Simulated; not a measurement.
**Trial inputs on MoN**

The reference input for the program (plane-wave DFT with PAW):

```yaml
crystal:
  lattice:
    - [2.8858438135, 0.0, 0.0]
    - [-1.4429219067, 2.4992140538, 0.0]
    - [0.0, 0.0, 2.85608]
  atoms:
    - { symbol: Mo, position: [0.0, 0.0, 0.0], spin: 1.0 }
    - { symbol: "N", position: [0.66666667, 0.33333333, 0.5] }
basis:
  ecutwfc: 420
kpoints:
  mp_grid: { grid: [6, 6, 6] }
hamiltonian:
  xc: pbe
scf:
  occupations: { method: gaussian, width: 0.1 }
  lower_state_search: "off"
output:
  forces: true
  stress: true
  eigenvalues: true
  populations: true
magnetization:
  spin_polarized: true
```

Command:

```bash
dft run input.yaml --threads 1 --pin off --max-ram 1331MiB --backend cpu --events-out ev --progress --plain --runs-dir out
```

The run converges in 18 SCF iterations on 28 irreducible k-points: pressure -3.36 GPa, no gap, cell moment 0.00 μB. It warns that the starting moments were lost.

Settings here are deliberately varied, not converged. Each trial's input is given as a difference from the reference's; energies are extrapolated to zero smearing where there is one, and pressure is positive in compression. Charged cells sit in a uniform background, and their pressures hang on that convention.

Trial 1:

```diff
 crystal:
   atoms:
-    - { symbol: Mo, position: [0.0, 0.0, 0.0], spin: 1.0 }
+    - { symbol: Mo, position: [0.0, 0.0, 0.0] }
+total_charge: 0.1
 hamiltonian:
-  xc: pbe
+  xc: rpbe
 scf:
-  lower_state_search: "off"
 output:
-  populations: true
-magnetization:
-  spin_polarized: true
```

The run converges in 6 SCF iterations on 28 irreducible k-points: pressure 2.81 GPa (with the neutralising background of the charged cell), no gap.

Trial 2:

```diff
 crystal:
   atoms:
-    - { symbol: Mo, position: [0.0, 0.0, 0.0], spin: 1.0 }
+    - { symbol: Mo, position: [0.0, 0.0, 0.0] }
 basis:
-  ecutwfc: 420
+  ecutwfc: 160
 kpoints:
-  mp_grid: { grid: [6, 6, 6] }
+  mp_grid: { grid: [6, 7, 1], shift: [0.5, 0.5, 0.5] }
 scf:
-  lower_state_search: "off"
 output:
-  populations: true
-magnetization:
-  spin_polarized: true
```

The run converges in 8 SCF iterations on 21 irreducible k-points: energy 9.50 eV per atom above the reference, pressure 4.98 GPa (unreliable at so low a cutoff), largest force 0.262 eV/Å (unreliable too), no gap. It warns that the cutoff lies under the recommended one, 420 eV for these potentials; that the mesh lowers the symmetry.

Wall time of the runs with 2 atoms in the input: RPBE single point, 2.1 s; PBE single point (2 runs), 1.1 to 7.4 s each. They ran on one thread (processor not recorded). The times give a sense of scale, and aren't a controlled comparison. The program was a development build.
